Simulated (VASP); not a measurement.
**GaP under changes of volume**

One of the cells (20.641 Å³/atom); the others are scaled copies at fixed shape and fractional positions:

```xyz
4
Lattice="3.8672 0.0000 0.0000 -1.9336 3.3491 0.0000 0.0000 0.0000 6.3749" Properties=species:S:1:pos:R:3 pbc="T T T"
Ga    0.0000    2.2327    0.0003
Ga    1.9336    1.1164    3.1878
P     0.0000    2.2327    2.3839
P     1.9336    1.1164    5.5713
```

Measurements of this composition are mostly on another form, of space group No. 216.

- Program: VASP 6.6.1
- Functional: PBEsol
- Potentials or basis: VASP PAW PBE potentials, release 64 (Ga_d, P)
- Cutoff: 520 eV
- k mesh: 8 × 8 × 4
- Occupations: fermi-dirac, width 0.05 eV
- Spin: no spin polarisation

```csv
volume (Å³/atom),energy over the lowest point (meV/atom),pressure (GPa),gap on the mesh (eV),largest force (eV/Å)
19.022,?,?,?,?
19.427,5.20,3.0,1.35,0.012
19.831,0.00,1.1,1.33,0.004
20.641,2.96,-2.2,1.23,0.009
21.046,10.21,-3.6,1.18,0.015
21.450,20.77,-4.8,1.13,0.021
```

Q: What does the run at 19.022 Å³/atom give?

A: Energy over the lowest point 15.55 meV/atom; pressure 5.1 GPa; gap on the mesh 1.31 eV; largest force 0.020 eV/Å.

Worked out: A Birch-Murnaghan fit of order 3 (a polynomial in V^(-2/3)) to the other rows has its minimum at 20.09 Å³/atom with B0 = V·E''(V) = 85 GPa and B' = 4.5 at fixed shape and positions, which overstates the stiffness. It gives 15.57 meV/atom at 19.022 Å³/atom, against the run's 15.55, and -dE/dV = 5.2 GPa, against 5.1. A parabola through the other rows of the gap, of slope -1.15 eV per unit of ln V there, extrapolates to 1.38 eV, against the run's 1.31.

Energies are extrapolated to zero smearing.

Caveats: the PAW data sets were made with another functional, which shifts forces and pressure a little.

A mesh can miss the band edges. Spin-orbit coupling on Ga is left out.

Time and hardware: 6 timed runs behind this (PBEsol equation of state; inputs of 4 atoms) took 33 to 41 s of wall time each (median 38 s), on one MPI rank of Intel Xeon 6975P-C (Granite Rapids). Launch command: `mpirun -np 1 vasp_std > vasp.out`. The hosts were shared, so the times are rough.
